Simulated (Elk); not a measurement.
# NbAl3 (I4/mmm) in Elk: further runs

Aim: see how the results for NbAl3 move with the level of theory and the settings. Levels: BP86+D3, BP86+D3(BJ), BP86+D4. Tasks: equation of state.

All numbers are computed with Elk 11.2.3 (patched build); they aren't measurements. Logs are shortened: lines on timing, memory, paths and dates and some standing lists are left out, and cuts for length are marked.

**1. Starting point**

The structure is tetragonal, space group I4/mmm (No. 139). Conventional cell: a = 3.834 Å, b = 3.834 Å, c = 8.585 Å, α = 90.00°, β = 90.00°, γ = 90.00°. Nb (site symmetry 4/mmm) has 12 Al at 2.71 to 2.88 Å as nearest neighbours. Around Al (site symmetry -4m2) lie 8 Al at 2.71 to 2.88 Å and 4 Nb at 2.88 Å. Al (site symmetry 4/mmm) is surrounded by 4 Nb at 2.71 Å and 8 Al at 2.88 Å.

The cell comes from a database or a generator and needn't be the stable form of this composition.

**2. Equation of state, BP86+D3**

The input, run.py:

```python
from ase import Atoms
from dftd3.ase import DFTD3
from dftd4.ase import DFTD4
from ase.calculators.elk import ELK, ElkProfile

atoms = Atoms(['Nb', 'Al', 'Al', 'Al'],
              cell=[[-1.9169829227, 1.9169829227, 4.2924503537],
                    [1.9169829227, -1.9169829227, 4.2924503537],
                    [1.9169829227, 1.9169829227, -4.2924503537]],
              scaled_positions=[[0.0000000000, 0.0000000000, 0.0000000000],
                                [0.2500000000, 0.7500000000, 0.5000000000],
                                [0.7500000000, 0.2500000000, 0.5000000000],
                                [0.5000000000, 0.5000000000, 0.0000000000]],
              pbc=True)
params = {
    'tasks': [[0]],
    'xctype': [100, 106, 132],
    'ngridk': [10, 10, 10],
    'rgkmax': 10.0,
    'gmaxvr': 20.0,
    'lmaxapw': 10,
    'lmaxo': 8,
    'nrmtscf': 1.5,
    'nxlo': 2,
    'lorbcnd': True,
    'nempty': 8,
    'epspot': 1e-06,
    'epsengy': 1e-05,
    'maxscl': 120,
    'stype': 3,
    'swidth': 0.001837466,
    'tforce': True,
}
atoms.calc = ELK(profile=ElkProfile(command="elk", sppath="./"), directory=".", **params)
print("forces (eV/A)")
print(atoms.get_forces().round(5))
print("energy (eV)", atoms.get_potential_energy())
for name, calc in [('D3', DFTD3(method='bp86', damping='d3zero')), ('D3(BJ)', DFTD3(method='bp86', damping='d3bj')), ('D4', DFTD4(method='bp86'))]:
    copy = atoms.copy()
    copy.calc = calc
    print("dispersion", name, "energy (eV)", copy.get_potential_energy())
print("Fermi level (eV)", atoms.calc.get_fermi_level())
```

Potentials or basis: APW+lo converged.

Started as:

```sh
> OMP_NUM_THREADS=4 python run.py
```

standard output:

```text
volume (A^3/atom)  free energy (eV/atom)
14.82756  -30955.439092
15.14304  -30955.440969
15.45852  -30955.437313
15.77400  -30955.428713
16.08948  -30955.415696
16.40496  -30955.398732
16.72044  -30955.378233
```

output_name:

```text
standard output
```

Run time: 57 min. Hardware: 4 threads of Arm Neoverse N1, shared host.

Results:

```
Equilibrium volume                        : 15.09 Å³/atom
Bulk modulus at fixed shape and positions : 137 GPa
Pressure derivative of the bulk modulus   : 4.4
```

Energy against volume, from the lowest point:
```csv
volume (Å³/atom),energy (meV/atom)
14.828,1.88
15.143,0.00
15.459,3.66
15.774,12.26
16.089,25.27
16.405,42.24
16.720,62.74
```

Caveat: the cell was scaled at fixed shape and fractional positions, which overstates the stiffness of a crystal with free parameters, most of all of layers and chains.

**3. Equation of state, BP86+D3(BJ)**

run.py is that of step 2.

Potentials or basis: APW+lo converged.

Started as:

```sh
> OMP_NUM_THREADS=4 python run.py
```

standard output:

```text
volume (A^3/atom)  free energy (eV/atom)
14.82756  -30955.984109
15.14304  -30955.978278
15.45852  -30955.967074
15.77400  -30955.951058
16.08948  -30955.930736
16.40496  -30955.906557
16.72044  -30955.878924
```

output_name:

```text
standard output
```

It took 57 min on 4 threads of Arm Neoverse N1, shared host.

What came out:

| Property | Result |
| --- | --- |
| Equilibrium volume | 14.68 Å³/atom (rough: see the caveat) |
| Bulk modulus at fixed shape and positions | 149 GPa (rough) |

Energy against volume, from the lowest point:
| volume (Å³/atom) | energy (meV/atom) |
| --- | --- |
| 14.828 | 0.00 |
| 15.143 | 5.83 |
| 15.459 | 17.03 |
| 15.774 | 33.05 |
| 16.089 | 53.37 |
| 16.405 | 77.55 |
| 16.720 | 105.18 |

Caveat: the minimum lies near or beyond the end of the volumes run; the cell was scaled at fixed shape and fractional positions, which overstates the stiffness of a crystal with free parameters, most of all of layers and chains.

**4. Equation of state, BP86+D4**

run.py is that of step 3.

Started as:

```sh
> OMP_NUM_THREADS=4 python run.py
```

Run time: 57 min. Hardware: 4 threads of Arm Neoverse N1, shared host.

Results (log left out):

```yaml
Equilibrium_volume: 15.27 Å³/atom
Bulk_modulus_at_fixed_shape_and_positions: 138 GPa
Pressure_derivative_of_the_bulk_modulus: 4.2
```

Energy against volume, from the lowest point:
| volume (Å³/atom) | energy (meV/atom) |
| --- | --- |
| 14.828 | 5.42 |
| 15.143 | 0.00 |
| 15.459 | 0.45 |
| 15.774 | 6.19 |
| 16.089 | 16.67 |
| 16.405 | 31.43 |
| 16.720 | 50.03 |

Caveat: the cell was scaled at fixed shape and fractional positions, which overstates the stiffness of a crystal with free parameters, most of all of layers and chains.

**5. Summary**

```tsv
level	V0 of scaled cells (Å³/atom)	B0 (GPa)
BP86+D3	15.09	137
BP86+D3(BJ)	-	-
BP86+D4	15.27	138
```

Alike in all rows: task equation of state; potentials or basis APW+lo converged; no spin polarisation; cell as given; k mesh 10 × 10 × 10; smearing fermi-dirac 0.05 eV; rgkmax 10.

Caveats: the cell was scaled at fixed shape and fractional positions, which overstates the stiffness of a crystal with free parameters, most of all of layers and chains; the minimum lies near or beyond the end of the volumes run (some runs).

Compare energies only between runs with the same functional and basis.
